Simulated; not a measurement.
The system is CuNi3.

```
Cu Ni
1.0
     1.39521   -1.98715    0.00000
     1.39521    1.98715    0.00000
     0.00000    0.00000    7.93489
Cu Ni
1 3
Direct
  0.00000 0.00000 0.00000
  0.50000 0.50000 0.25469
  0.00000 0.00000 0.50000
  0.50000 0.50000 0.74531
```

The cell comes from a database or a generator and needn't be the stable form of this composition.

Program: an electronic-structure code. Alike in all runs: task band structure; potentials or basis all-electron LAPW, scalar-relativistic; spin collinear, ferromagnetic start; cell as given; k mesh 12 × 12 × 4; smearing fermi-dirac 0.05 eV; basis error allowed 0.002 eV/atom.

**Question.** Order these runs on this cell by their pressure, lowest first.
A. level PBEsol; cutoff (eV) 314
B. level r2SCAN; cutoff (eV) 314
C. level LDA; cutoff (eV) 315

**Answer.** C (-13.5 GPa), A (-6.3 GPa), B (-3.8 GPa).

Not every run made on this cell is shown here.

Wall-clock times with 4 atoms in the input: LDA band structure, 1.8 min; PBEsol band structure, 2 min; r2SCAN band structure, 2.4 min. They ran on 4 threads of Arm Neoverse V1. Each time covers all that its run computed. The hosts were shared, and the program was a development build.
